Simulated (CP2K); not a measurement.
LaC2:

```
CELL_PARAMETERS angstrom
4.30534 0.00000 0.00000
0.71066 4.24629 0.00000
-2.50800 -2.12314 2.78176
ATOMIC_POSITIONS crystal
La 0.00000 0.00000 0.00000
C 0.59700 0.59700 0.00000
C 0.40300 0.40300 0.00000
```

Base run:

- Program: CP2K 2026.2
- Functional: TASK
- Potentials or basis: POTENTIAL_UZH La GTH-SCAN-q11, C GTH-SCAN-q4; TZVP-MOLOPT-SR-GTH, TZVP-MOLOPT-SCAN-GTH basis
- Density cutoff: 9184 eV
- k mesh: 10 × 10 × 10
- Occupations: fermi-dirac, width 0.0259 eV
- Spin: no spin polarisation

Its results: band gap on the k mesh none (metal or under the smearing width); pressure 7.9 GPa; largest force 0.543 eV/Å.

Question: The run is repeated on the same cell with these changes: functional from TASK to r2SCAN; eps_default from 1.0E-10 to 1.0E-9. What comes out?

Answer: Band gap on the k mesh none (metal or under the smearing width); pressure 0.4 GPa; largest force 0.805 eV/Å.

Caveats: the basis of atomic orbitals isn't converged, which shifts pressures, moduli and gaps; the potentials were made for another functional, which shifts forces and pressure (some runs).

Not every run made on this cell is shown here.

Wall-clock times with 3 atoms in the input: r2SCAN band structure, 5.2 min; TASK band structure, 6.7 min. They ran on one thread of Intel Xeon 6975P-C (Granite Rapids). Launch command: `OMP_NUM_THREADS=1 cp2k.psmp -i lac2_bands.inp -o lac2_bands.out`. Each time covers all that its run computed. The hosts were shared with other jobs, which can slow a run.
